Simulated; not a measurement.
**Ag2PdO2 (Immm): one cell under locks on the spin (series 3)**

Aim: hold or release the moments of Ag2PdO2 (Immm) in several ways at one fixed cell, and compare the energies. Cell and atoms stay fixed.

Computed with an electronic-structure code (DFT PBE+U (U_eff = 7 eV on Pd d, around-mean-field double counting), plane waves, PAW, unless a step's input says otherwise).

## 1. The system as given

It takes space group Immm (No. 71, orthorhombic). Conventional cell: a = 3.008 Å, b = 4.555 Å, c = 9.898 Å, α = 90.00°, β = 90.00°, γ = 90.00°. Ag (site symmetry mm2) has 2 O at 2.28 Å as nearest neighbours. Around Pd (site symmetry mmm) lie 4 O at 2.03 Å. O (site symmetry mm2) is surrounded by 2 Pd at 2.03 Å and 2 Ag at 2.28 Å.

Structure file:

```
CELL_PARAMETERS angstrom
-1.50402 2.27762 4.94885
1.50402 -2.27762 4.94885
1.50402 2.27762 -4.94885
ATOMIC_POSITIONS crystal
Ag 0.35758 0.35758 0.00000
Ag 0.64242 0.64242 0.00000
Pd 0.00000 0.00000 0.00000
O 0.86270 0.36270 0.50000
O 0.13730 0.63730 0.50000
```

The runs: total moment locked, 1.00 μB per cell; ferromagnetic start, free, default search; total moment locked, 1.50 μB per cell.

An earlier series on this cell reached its lowest free state from «total moment held at first, then free, 1.00 μB per cell», perhaps among other starts (it ended without moments).

## 2. Total moment locked, 1.00 μB per cell

The input, input.yaml:

```yaml
crystal:
  lattice:
    - [-1.50401966, 2.27761949, 4.94884889]
    - [1.50401966, -2.27761949, 4.94884889]
    - [1.50401966, 2.27761949, -4.94884889]
  atoms:
    - { symbol: Ag, position: [0.35758, 0.35758, 0.0] }
    - { symbol: Ag, position: [0.64242, 0.64242, 0.0] }
    - { symbol: Pd, position: [0.0, 0.0, 0.0], spin: 1.0 }
    - { symbol: O, position: [0.8627, 0.3627, 0.5] }
    - { symbol: O, position: [0.1373, 0.6373, 0.5] }
basis:
  ecutwfc: 420
  ecutrho_ratio: 4
kpoints:
  mp_grid: { grid: [7, 7, 7] }
hamiltonian:
  xc: pbe
  hubbard: { sites: [{ site: 2, l: d, u_eff: 7.0 }], double_counting: amf }
scf:
  occupations: { method: gaussian, width: 0.05 }
  lower_state_search: "off"
  max_iter: 150
output:
  forces: true
  stress: true
  eigenvalues: true
  populations: true
  hubbard: { sites: [{ site: 2, l: d }] }
magnetization:
  spin_polarized: true
  initial_magnetization: 1.0
  spin_locking: { lock_magnetization: hard }
```

The lock stays on to the end, so the result is a constrained state.

Started as:

```sh
$ dft run input.yaml --threads 4 --pin off --max-ram 6144MiB --backend cpu --events-out ev --progress --plain --runs-dir out
```

Log, cut to the lines that bear on the results:

```text
Warning: output.stress: scf.convergence.dr2_threshold = 1e-7 eV (the SCF's general default) is looser than the 5e-10 eV advised for a printed stress (1e-10 eV for each atom of the cell: 5). What an SCF threshold leaves in a stress goes as its square root, and in the free energy as the [...]
Warning: RAYON_NUM_THREADS=4 ignored (pool sized by the plan → 4); use --threads N
[...]
Ag: projections on atomic orbitals take those of the free atom [Ar 3d10] 4s2 4p6 4d10 5s1, of charge +0.00 (hamiltonian.pseudopotentials.projection_atoms); the dataset's partial waves leave at most 1.2e-5 of an orbital's norm unspanned inside its sphere
Pd: projections on atomic orbitals take those of the free atom [Ar 3d10] 4s2 4p6 4d10, of charge +0.00 (hamiltonian.pseudopotentials.projection_atoms); the dataset's partial waves leave at most 1.0e-5 of an orbital's norm unspanned inside its sphere
O: projections on atomic orbitals take those of the free atom [He] 2s2 2p4, of charge +0.00 (hamiltonian.pseudopotentials.projection_atoms); the dataset's partial waves leave at most 1.9e-8 of an orbital's norm unspanned inside its sphere
[...]
Pseudopotentials: kind: paw
Pseudopotential: Ag, paw, valence charge 19, recommended cutoff 420 eV (normal), Ag.paw
Pseudopotential: Pd, paw, valence charge 18, recommended cutoff 420 eV (normal), Pd.paw
Pseudopotential: O, paw, valence charge 6, recommended cutoff 420 eV (normal), O.paw
Functional definition: PBE
[...]
Crystal: 5 atoms, lattice volume = 67.811 Å³
[...]
Free energy (F): -23285.559365 eV
[...]
E sigma→0 (E₀):  -23285.558077 eV
Entropy (-TS):   -0.002575 eV (-0.515 meV/atom)
Fermi energy:    14.789285 (↑ 15.948081, ↓ 13.630490) eV
[...]
DFT+U double counting: amf (around mean field; hamiltonian.hubbard.double_counting)
--- Forces (eV/Å), atoms counted from 1 ---
  atom   1  Ag     0.00000000     0.00000000    -0.14342059
  atom   2  Ag     0.00000000     0.00000000     0.14342059
  atom   3  Pd     0.00000000     0.00000000     0.00000000
  atom   4  O      0.00000000     0.00000000    -0.55574625
  atom   5  O      0.00000000     0.00000000     0.55574625
[...]
--- Stress (GPa, compression-positive) ---
        8.157169       0.000000       0.000000
        0.000000       8.331995       0.000000
        0.000000       0.000000       8.162105
  P = ⅓ Tr σ = 8.2171 GPa (82.171 kbar)
--- Band table (eV; the first three rows and the last of 128) ---
[...]
Occupation matrices written to <dir>
--- Löwdin populations: 5 sites ---
  site symbol       q [e]    m [muB]
     0     Ag     18.5064     0.2201
     1     Ag     18.5064     0.2201
     2     Pd     16.5324     0.1386
     3      O      6.9865     0.2017
     4      O      6.9865     0.2017
  spilling = 0.007085 (of n_electrons = 68.000000)
--- Occupation matrices: 1 shell (run DFT+U table (all-electron-ortho-atomic); ε = 1.37e-3) ---
  Pd2 d_4D: site group D2h (mmm)
  Pd2 d_4D up     Tr n = 4.3359  λ = 0.394 0.957 0.991 0.997 0.997  [xz 1.00 B2g(1.00) | x2-y2 0.85 Ag(1.00) | z2 0.85 Ag(1.00) | 2× yz 0.50 B1g(0.50)]
  Pd2 d_4D dn     Tr n = 4.1986  λ = 0.362 0.897 0.975 0.977 0.987  [xz 1.00 B2g(1.00) | x2-y2 0.82 Ag(1.00) | yz 1.00 B3g(1.00) | xy 1.00 B1g(1.00) | z2 0.82 Ag(1.00)]
  Tr n, λ and their labels are of the run-group-symmetrised matrices; stabiliser: 8 of 16 elements of G0×{1,Θ} (closed), max defect 1.2e-15 at τ = 2.9e-4
```

Run time: 9.8 s. Hardware: 4 threads of Arm Neoverse V1, shared host; peak memory 0.67 GiB.

Result: no gap, pressure 8.2 GPa, moments in spheres Ag 0.13; Pd 0.16; O 0.17 μB, largest force component 0.56 eV/Å, 8 symmetry operations imposed.

The shells' filling, with natural orbitals sorted by occupation:

```
         shell  channel  electrons  over 0.8  0.2 to 0.8  under 0.2
Pd 4d (atom 3)       up       4.34         4           1          0
Pd 4d (atom 3)     down       4.20         4           1          0
```

## 3. Ferromagnetic start, free, default search

Changes to input.yaml since step 2:

```diff
@@ -8,3 +8,3 @@
     - { symbol: Ag, position: [0.64242, 0.64242, 0.0] }
-    - { symbol: Pd, position: [0.0, 0.0, 0.0], spin: 1.0 }
+    - { symbol: Pd, position: [0.0, 0.0, 0.0], spin: 2.0 }
     - { symbol: O, position: [0.8627, 0.3627, 0.5] }
@@ -21,4 +21,2 @@
   occupations: { method: gaussian, width: 0.05 }
-  lower_state_search: "off"
-  max_iter: 150
 output:
@@ -31,3 +29 @@
   spin_polarized: true
-  initial_magnetization: 1.0
-  spin_locking: { lock_magnetization: hard }
```

Started as:

```sh
$ dft run input.yaml --threads 4 --pin off --max-ram 6144MiB --backend cpu --events-out ev --progress --plain --runs-dir out
```

Log, cut to the lines that bear on the results:

```text
Warning: RAYON_NUM_THREADS=4 ignored (pool sized by the plan → 4); use --threads N
[...]
Ag: projections on atomic orbitals take those of the free atom [Ar 3d10] 4s2 4p6 4d10 5s1, of charge +0.00 (hamiltonian.pseudopotentials.projection_atoms); the dataset's partial waves leave at most 1.2e-5 of an orbital's norm unspanned inside its sphere
Pd: projections on atomic orbitals take those of the free atom [Ar 3d10] 4s2 4p6 4d10, of charge +0.00 (hamiltonian.pseudopotentials.projection_atoms); the dataset's partial waves leave at most 1.0e-5 of an orbital's norm unspanned inside its sphere
O: projections on atomic orbitals take those of the free atom [He] 2s2 2p4, of charge +0.00 (hamiltonian.pseudopotentials.projection_atoms); the dataset's partial waves leave at most 1.9e-8 of an orbital's norm unspanned inside its sphere
[...]
[... 3 set-up lines as earlier in the session ...]
[...]
WARN: the starting moments were not kept: the SCF closed with an absolute magnetisation of 2.0e-6 μB, where they sum to 2 μB in size (1 site). That is at most 0.1 of that sum. Measured as dr2_m measures the in/out step, that magnetisation stands 6.1e-13 eV from none, at or under the [...]
--- Stress (GPa, compression-positive) ---
        7.639809       0.000000       0.000000
        0.000000       4.671685       0.000000
        0.000000       0.000000       7.747148
  P = ⅓ Tr σ = 6.6862 GPa (66.862 kbar)
--- Band table (eV; the first three rows and the last of 128) ---
[...]
Occupation matrices written to <dir>
--- Löwdin populations: 5 sites ---
  site symbol       q [e]    m [muB]
     0     Ag     18.4956     0.0000
     1     Ag     18.4956     0.0000
     2     Pd     16.5158    -0.0000
     3      O      7.0064    -0.0000
     4      O      7.0064    -0.0000
  spilling = 0.007062 (of n_electrons = 68.000000)
--- Occupation matrices: 1 shell (run DFT+U table (all-electron-ortho-atomic); ε = 4.10e-4) ---
  Pd2 d_4D: site group D2h (mmm)
  Pd2 d_4D up     Tr n = 4.2593  λ = 0.371 0.905 0.990 0.996 0.997  [xz 1.00 B2g(1.00) | x2-y2 0.83 Ag(1.00) | z2 0.83 Ag(1.00) | xy 1.00 B1g(1.00) | yz 1.00 B3g(1.00)]
  Pd2 d_4D dn     Tr n = 4.2593  λ = 0.371 0.905 0.990 0.996 0.997  [xz 1.00 B2g(1.00) | x2-y2 0.83 Ag(1.00) | z2 0.83 Ag(1.00) | xy 1.00 B1g(1.00) | yz 1.00 B3g(1.00)]
  Tr n, λ and their labels are of the run-group-symmetrised matrices; stabiliser: 16 of 16 elements of G0×{1,Θ} (closed), max defect 5.0e-7 at τ = 8.7e-5
```

It took 75 s on 4 threads of Arm Neoverse V1, shared host; peak memory 1.9 GiB.

Result: no gap, pressure 6.7 GPa, no moment over 0.05 μB in any sphere, largest force component 0.42 eV/Å, 8 symmetry operations imposed.

How the shells are filled (orbitals counted by the eigenvalues of the occupation matrices):

```
         shell  channel  electrons  over 0.8  0.2 to 0.8  under 0.2
Pd 4d (atom 3)       up       4.26         4           1          0
Pd 4d (atom 3)     down       4.26         4           1          0
```

## 4. Total moment locked, 1.50 μB per cell

The input, input.yaml:

```yaml
crystal:
  lattice:
    - [-1.50401966, 2.27761949, 4.94884889]
    - [1.50401966, -2.27761949, 4.94884889]
    - [1.50401966, 2.27761949, -4.94884889]
  atoms:
    - { symbol: Ag, position: [0.35758, 0.35758, 0.0] }
    - { symbol: Ag, position: [0.64242, 0.64242, 0.0] }
    - { symbol: Pd, position: [0.0, 0.0, 0.0], spin: 1.5 }
    - { symbol: O, position: [0.8627, 0.3627, 0.5] }
    - { symbol: O, position: [0.1373, 0.6373, 0.5] }
basis:
  ecutwfc: 420
  ecutrho_ratio: 4
kpoints:
  mp_grid: { grid: [7, 7, 7] }
hamiltonian:
  xc: pbe
  hubbard:
    sites:
      - { site: 2, l: d, u_eff: 7.0, starting_ns: [{ spin: up, occupation_matrix: s2up }, { spin: down, occupation_matrix: s2down }] }
    double_counting: amf
    occupation_matrices:
      s2up:
        matrix:
          - [0.97, 0.0, 0.0, 0.0, 0.0]
          - [0.0, 0.97, 0.0, 0.0, 0.0]
          - [0.0, 0.0, 0.97, 0.0, 0.0]
          - [0.0, 0.0, 0.0, 0.97, 0.0]
          - [0.0, 0.0, 0.0, 0.0, 0.97]
      s2down:
        matrix:
          - [0.81093, 0.0, 0.0, -0.3547, 0.0]
          - [0.0, 0.02, 0.0, 0.0, 0.0]
          - [0.0, 0.0, 0.97, 0.0, 0.0]
          - [-0.3547, 0.0, 0.0, 0.17907, 0.0]
          - [0.0, 0.0, 0.0, 0.0, 0.97]
    ns_hold: { iters: 8 }
scf:
  occupations: { method: gaussian, width: 0.05 }
  lower_state_search: "off"
  max_iter: 150
output:
  forces: true
  stress: true
  eigenvalues: true
  populations: true
  hubbard: { sites: [{ site: 2, l: d }] }
magnetization:
  spin_polarized: true
  initial_magnetization: 1.5
  spin_locking: { lock_magnetization: hard }
```

The typed matrices put 0.97 on the chosen orbitals and 0.02 on the others, and are held for 8 cycles. The lock stays on to the end, so the result is a constrained state.

Started as:

```sh
$ dft run input.yaml --threads 4 --pin off --max-ram 6144MiB --backend cpu --events-out ev --progress --plain --runs-dir out
```

Log, cut to the lines that bear on the results:

```text
Warning: output.stress: scf.convergence.dr2_threshold = 1e-7 eV (the SCF's general default) is looser than the 5e-10 eV advised for a printed stress (1e-10 eV for each atom of the cell: 5). What an SCF threshold leaves in a stress goes as its square root, and in the free energy as the [...]
Warning: RAYON_NUM_THREADS=4 ignored (pool sized by the plan → 4); use --threads N
[...]
Ag: projections on atomic orbitals take those of the free atom [Ar 3d10] 4s2 4p6 4d10 5s1, of charge +0.00 (hamiltonian.pseudopotentials.projection_atoms); the dataset's partial waves leave at most 1.2e-5 of an orbital's norm unspanned inside its sphere
Pd: projections on atomic orbitals take those of the free atom [Ar 3d10] 4s2 4p6 4d10, of charge +0.00 (hamiltonian.pseudopotentials.projection_atoms); the dataset's partial waves leave at most 1.0e-5 of an orbital's norm unspanned inside its sphere
[...]
--- Band table (eV; the first three rows and the last of 128) ---
[...]
Occupation matrices written to <dir>
--- Löwdin populations: 5 sites ---
  site symbol       q [e]    m [muB]
     0     Ag     18.5049     0.3180
     1     Ag     18.5049     0.3180
     2     Pd     16.5354     0.1937
     3      O      6.9694     0.3037
     4      O      6.9694     0.3037
  spilling = 0.007590 (of n_electrons = 68.000000)
--- Occupation matrices: 1 shell (run DFT+U table (all-electron-ortho-atomic); ε = 7.82e-4) ---
  Pd2 d_4D: site group D2h (mmm)
  Pd2 d_4D up     Tr n = 4.3648  λ = 0.418 0.962 0.991 0.997 0.997  [xz 1.00 B2g(1.00) | x2-y2 0.84 Ag(1.00) | z2 0.84 Ag(1.00) | 2× yz 0.50 B1g(0.50)]
  Pd2 d_4D dn     Tr n = 4.1726  λ = 0.358 0.898 0.958 0.974 0.986  [xz 1.00 B2g(1.00) | x2-y2 0.82 Ag(1.00) | yz 1.00 B3g(1.00) | xy 1.00 B1g(1.00) | z2 0.82 Ag(1.00)]
  specified occupation → Pd2 d_4D up: matrix, ‖Δ‖_F = 0.5537, Tr Δ = +0.4852, displaced = 0.3175, d_λ = 0.5537; orbital distance = 0.0000
  specified occupation → Pd2 d_4D dn: matrix, ‖Δ‖_F = 0.9408, Tr Δ = -1.2226, displaced = 0.6237, d_λ = 0.9407; orbital distance = 0.0293
  Tr n, λ and their labels are of the run-group-symmetrised matrices; stabiliser: 8 of 16 elements of G0×{1,Θ} (closed), max defect 1.2e-15 at τ = 1.7e-4
```

Wall time 83 s (4 threads of Arm Neoverse V1, shared host); peak memory 1.2 GiB.

Result: no gap, pressure 9.0 GPa, moments in spheres Ag 0.20; Pd 0.21; O 0.26 μB, largest force component 0.68 eV/Å, 8 symmetry operations imposed. The program reports that the typed filling wasn't kept.

How the shells are filled (orbitals counted by the eigenvalues of the occupation matrices):

```
         shell  channel  electrons  over 0.8  0.2 to 0.8  under 0.2
Pd 4d (atom 3)       up       4.36         4           1          0
Pd 4d (atom 3)     down       4.17         4           1          0
```

## 5. The states in order of energy

Energies count from the lowest free state and have the smearing extrapolated to zero.

| start | energy (meV/atom) | gap (eV) | pressure (GPa) | largest moment (μB) | SCF cycles | time |
| --- | --- | --- | --- | --- | --- | --- |
| total moment held at first, then free, 1.00 μB per cell (earlier series) | 0.0 | metal | 6.7 | 0.00 | 19 | 12 s |
| ferromagnetic start, free, default search | 0.0 | metal | 6.7 | 0.00 | 23 | 75 s |
| total moment locked, 1.00 μB per cell [held] | 155.8 | metal | 8.2 | 0.17 | 14 | 9.8 s |
| total moment locked, 1.50 μB per cell [held] | 281.9 | metal | 9.0 | 0.26 | 47 | 83 s |

The 2 free runs end within about 1 meV/atom of each other. The run with the program's default settings reaches the lowest one found. So large a U on a 4d or 5d shell is far over usual values; moments found here can be its artefacts. The cheapest of the held states, «total moment locked, 1.00 μB per cell», lies +156 meV/atom from the lowest free state; part of that can come from another filling of the orbitals. Around-mean-field double counting penalises high spin, so low-spin or metallic winners can come from that choice. The lowest state found need not be the ground state, and the geometry wasn't relaxed for any of them.
